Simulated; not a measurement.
# SiC: phonons and Grüneisen parameters

How does the lattice vibrate, and how do the modes shift with volume? Displacements sample a 1×1×1 mesh. Runs: reference run (LAPW); volume scaled by 0.980 (LAPW); volume scaled by 1.020 (LAPW); mode Grüneisen parameters (LAPW). Companion runs by PAW are cited.

Computed with an electronic-structure code (DFT PBEsol, all-electron LAPW, scalar-relativistic unless said, unless a step's input says otherwise).

2 further runs of the same task are left out: 2 set aside as unsound or not needed.

### Step 1. Starting point

Symmetry: P6_3mc, No. 186, hexagonal system. Conventional cell: a = 3.076 Å, b = 3.076 Å, c = 5.048 Å, α = 90.00°, β = 90.00°, γ = 120.00°. Si (site symmetry 3m) has 4 C at 1.88 to 1.90 Å as nearest neighbours. C (site symmetry 3m) is surrounded by 4 Si at 1.88 to 1.90 Å.

As a file:

```cif
data_structure
_symmetry_space_group_name_H-M 'P 1'
_symmetry_Int_Tables_number 1
_cell_length_a 3.0758
_cell_length_b 3.0758
_cell_length_c 5.0475
_cell_angle_alpha 90.000
_cell_angle_beta 90.000
_cell_angle_gamma 120.000
_cell_volume 41.35
loop_
_atom_site_label
_atom_site_type_symbol
_atom_site_fract_x
_atom_site_fract_y
_atom_site_fract_z
_atom_site_occupancy
Si1 Si 0.33333 0.66667 0.00459 1
Si2 Si 0.66667 0.33333 0.50459 1
C1 C 0.33333 0.66667 0.38041 1
C2 C 0.66667 0.33333 0.88041 1
```

Cartesian axes are those of the input's lattice vectors. The structure goes back to a database entry.

### Step 2. Reference run, LAPW

input.yaml reads:

```yaml
crystal:
  lattice:
    - [3.07577144898, 0.0, 0.0]
    - [-1.53788572449, 2.66369621106, 0.0]
    - [0.0, 0.0, 5.04753100593]
  atoms:
    - { symbol: Si, position: [0.333333333333, 0.666666666667, 0.004593261986] }
    - { symbol: Si, position: [0.666666666667, 0.333333333333, 0.504593261986] }
    - { symbol: C, position: [0.333333333333, 0.666666666667, 0.380406738014] }
    - { symbol: C, position: [0.666666666667, 0.333333333333, 0.880406738014] }
kpoints:
  mp_grid: { grid: [8, 8, 4] }
scf:
  occupations: { method: fixed }
hamiltonian:
  xc: pbesol
  pseudopotentials: { kind: all_electron, lapw: { basis_error: 0.001 } }
phonons:
  supercell: [1, 1, 1]
```

Run with:

```
$ dft run input.yaml --threads 1 --pin off --max-ram 3072MiB --backend cpu --events-out ev --progress --plain --runs-dir out
```

### Step 3. Volume scaled by 0.980, LAPW

input.yaml: that of step 2 with these lines changed.

```diff
@@ -2,5 +2,5 @@
   lattice:
-    - [3.07577144898, 0.0, 0.0]
-    - [-1.53788572449, 2.66369621106, 0.0]
-    - [0.0, 0.0, 5.04753100593]
+    - [3.05512806558, 0.0, 0.0]
+    - [-1.52756403279, 2.64581851661, 0.0]
+    - [0.0, 0.0, 5.01365393817]
   atoms:
```

### Step 4. Volume scaled by 1.020, LAPW

input.yaml reads:

```yaml
crystal:
  lattice:
    - [3.09614138996, 0.0, 0.0]
    - [-1.54807069498, 2.68133709742, 0.0]
    - [0.0, 0.0, 5.08095933778]
  atoms:
    - { symbol: Si, position: [0.333333333333, 0.666666666667, 0.004559167847] }
    - { symbol: Si, position: [0.666666666667, 0.333333333333, 0.504559167847] }
    - { symbol: C, position: [0.333333333333, 0.666666666667, 0.380440832153] }
    - { symbol: C, position: [0.666666666667, 0.333333333333, 0.880440832153] }
kpoints:
  mp_grid: { grid: [8, 8, 4] }
scf:
  occupations: { method: fixed }
hamiltonian:
  xc: pbesol
  pseudopotentials: { kind: all_electron, lapw: { basis_error: 0.001 } }
phonons:
  supercell: [1, 1, 1]
```

(Steps that only read results are left out.)

Before running it: what results should come out? Wanted: highest mode on the mesh, without the LO shift; optical modes at Γ.

**Answer**, as computed:

```
                                             quantity                                                            value
highest mode on the mesh, without the LO shift (LAPW)                                                         825 cm⁻¹
                                   optical modes at Γ  253 (E2), 590 (B1), 756 (E2), 760 (A1), 789 (E1), 825 (B1) cm⁻¹
             mean Grüneisen parameter at 300 K (LAPW)                                                             0.63
```

What this shows: No mode at Γ is unstable, and no other wavevector was sampled; the highest lies at 825 cm⁻¹ by LAPW. Weighted by heat capacity at 300 K the mean Grüneisen parameter of the sampled modes is 0.63; optical modes at Γ alone don't fix the expansion. Some modes have negative γ and soften under compression. PAW differs from LAPW by at most 0.8 cm⁻¹. Each set of modes is computed in the harmonic approximation. Cautions: zone-boundary modes aren't tested.

**Sources of the measured values.**

The hexagonal space group P6₃mc covers several stackings of SiC, so each value below belongs to the polytype named.

For 6H at 292 K, polarised infrared reflectance puts the E1(TO) mode at 797.5 cm⁻¹ and the LO mode for E ⊥ c at a wavelength of 10.26 µm [2]. The TO value is a one-oscillator fit to a gray crystal, with reflectance scaled to a 97% maximum; the colour is linked to impurities that should not affect the main band [2].

For E ∥ c, A1(TO) is fitted at 787.8 cm⁻¹; its position is hard to constrain but clearly below that for E ⊥ c [2]. The corresponding A1(LO) is 966.9 cm⁻¹ with one oscillator and 968.9 cm⁻¹ with four [2]. Compiled 6H dielectric constants along c are 10.03 (static) and 6.70 (high-frequency) [3]. Their ratio, about 1.5, matches the squared LO/TO frequency ratio; this is a consistency check rather than independent support, since static constants of SiC are commonly derived from phonon frequencies by this very relation.

The four-oscillator fit adds weak features at 836.0 (broad), 883.7 and 888.5 cm⁻¹; the source suggests that impurities are connected with the strength of the folded modes [2]. A synthetic moissanite gem shows a further weak mode at 970.0 cm⁻¹ for E ⊥ c, which the source finds consistent with zone folding [2].

Hard X-ray photoemission from n-type 4H wafers, through about 10 nm of annealed SiO₂ on the Si face, gives C 1s at 282.7 eV, alike for four annealing atmospheres [6]. For the N₂-annealed sample, Si 1s lies at 1840.5 ± 0.1 eV, and Si 2s at 151.8 and 151.9 ± 0.1 eV with 6 and 4 keV photons [6]. These energies depend on the Fermi level, so splittings compare better with theory than absolute positions.

Compiled 6H bond lengths are 1.886 Å (three bonds) and 1.894 Å (along the stacking axis) [7]. Compiled cyclotron-resonance masses for 6H are 0.66 ± 0.02 (perpendicular) and 1.85 ± 0.03 m₀ (parallel) for holes, and 0.48 ± 0.02 m₀ for electrons (perpendicular) [8].

The compiled 6H indirect gap, 3.02 eV, is labelled room temperature [4] but matches the known low-temperature excitonic gap. Zero-point motion and exciton binding both place such an edge below a static quasiparticle gap.

Raman lines of a natural 6H grain from siliceous breccia include A1(LO) at 963.0 ± 0.3 cm⁻¹, below both infrared results, and E2(TO) at 762.0 and 783.0 ± 0.3 cm⁻¹ [1]. The E2 lines are unusual, lying some 5 cm⁻¹ below their customary positions.

Several compiled values are doubtful. The 4H c axis of 10.053 Å [3] is roughly 0.3% short. The 6H expansion along a, 4.3 × 10⁻⁶ /K [5], is too high for room temperature, where about 3 × 10⁻⁶ /K is usual. The 4H exciton binding energy of 35 meV [9] compares with a usual 20 meV. The 6H "optical phonon energy" of 0.104 eV [10] falls between the zone-centre TO and LO energies and represents neither.

Sources

[1] "Insight into the structural, elastic and electronic properties of a new orthorhombic 6O-SiC polytype" (2020, doi:10.1038/s41598-020-64415-4)
[2] "Optical properties of silicon carbide for astrophysical applications I. New laboratory infrared reflectance spectra and optical constants" (2008, arXiv:0803.1210)
[3] a printed reference work, on basic parameters of silicon carbide polytypes
[4] a printed reference work, on semiconductor band gaps, excitons and lattice parameters
[5] a printed reference work, on material properties of III-nitride semiconductors and SiC
[6] "Effects of nitridation on SiC/SiO$_2$ structures studied by hard X-ray photoelectron spectroscopy" (2019, arXiv:1912.06592)
[7] a printed reference work, on structural, mechanical and thermal properties of silicon carbide polytypes
[8] a printed reference work, on effective masses and transport in group IV semiconductors
[9] a printed reference work, on zinc oxide ultraviolet photodetectors and wide-gap semiconductors
[10] a printed reference work, on MESFET devices and semiconductor material properties

Time and hardware: 7 of the runs behind this (PBEsol phonon) needed 15 s to 3.9 min of wall time each (median 60 s), on one thread of AMD EPYC 7R43 (Zen 3). The hosts were shared with other jobs. The program was a development build.
